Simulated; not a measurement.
A plane-wave DFT run (scalar-relativistic PAW potentials unless the input names others): input and command.

```yaml
crystal:
  lattice:
    - [0.0, 3.2723338988, 3.2723338988]
    - [3.2723338988, 0.0, 3.2723338988]
    - [3.2723338988, 3.2723338988, 0.0]
  atoms:
    - { symbol: Cd, position: [0.0, 0.0, 0.0] }
    - { symbol: Te, position: [0.75, 0.75, 0.75] }
basis:
  ecutwfc: 420
kpoints:
  mp_grid: { grid: [10, 10, 10] }
hamiltonian:
  xc: pbesol
scf:
  occupations: { method: fixed }
  max_iter: 60
output:
  forces: true
  eigenvalues: true
  stress: true
magnetization:
  spin_polarized: true
  initial_magnetization: 15
```

```bash
dft run input.yaml --threads 1 --pin off --max-ram 3072MiB --backend cpu --events-out ev --progress --plain --runs-dir out
```

What will the program do with this input?

The program refuses it, because of an impossible spin (magnetization: not typed → {"spin_polarized": true, "initial_magnetization": 15}). Without that key it is accepted.

Abridged log:
```
Error: inconsistent input (scf.occupations.method, magnetization): a σ = 0 step fill (method: fixed, or a smearing width below the step floor) with no hard lock on the total moment puts the same N_el/2 bands in each spin channel, which gives a total moment of zero, but the starting moments sum to +15.0000 μB; make the starting moments (crystal.atoms[].spin / magnetization.per_species / magnetization.initial_magnetization) sum to zero, or set magnetization.spin_locking.lock_magnetization: hard with an even integer magnetization.initial_magnetization, or use a smearing method with a finite width ...
```